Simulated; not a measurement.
A plane-wave DFT run (scalar-relativistic PAW potentials unless the input names others): input and command.

```yaml
crystal:
  lattice:
    - [3.952951199, 0.0, 0.0]
    - [0.0, 4.0387404748, 0.0]
    - [0.0, 0.0, 24.9294267986]
  atoms:
    - { symbol: Ti, position: [0.5, 0.0, 0.3409625126] }
    - { symbol: Al, position: [0.0, 0.5, 0.3409625126] }
    - { symbol: Ti, position: [0.0, 0.0, 0.4202453463] }
    - { symbol: Al, position: [0.5, 0.5, 0.4202453463] }
    - { symbol: Ti, position: [0.5, 0.0, 0.4989077277] }
    - { symbol: Al, position: [0.0, 0.5, 0.5005150143] }
    - { symbol: Ti, position: [0.0, 0.0, 0.5755352546] }
    - { symbol: Al, position: [0.5, 0.5, 0.5780257623] }
    - { symbol: S, position: [1.0, 0.5, 0.7553003905] }
basis:
  ecutwfc: 420
kpoints:
  mp_grids: { grid: [7, 7, 1] }
hamiltonian:
  xc: pbesol
scf:
  occupations: { method: gaussian, width: 0.1 }
  max_iter: 75
output:
  forces: true
  eigenvalues: true
  stress: true
efield:
  axis: 3
  dipole_correction: true
  ramp_width: 0.04
```

```bash
dft run input.yaml --threads 1 --pin off --max-ram 2560MiB --backend cpu --events-out ev --progress --plain --runs-dir out
```

What is wrong with this input?

The program refuses it, because of a misspelt key (the key kpoints.mp_grid typed as mp_grids). With the key spelt rightly it is accepted.

Abridged log:
```
Error: YAML parse error: error: line 19 column 3: unknown field `mp_grids`, expected one of mp_grid, list, band_path, initial_grid, further_shifts
  --> <input>:19:3
   |
17 |   ecutwfc: 420
18 | kpoints:
19 |   mp_grids: { grid: [7, 7, 1] }
   |   ^ unknown field `mp_grids`, expected one of mp_grid, list, band_path, initial_grid, further_shifts
20 | hamiltonian:
21 |   xc: pbesol
   |
```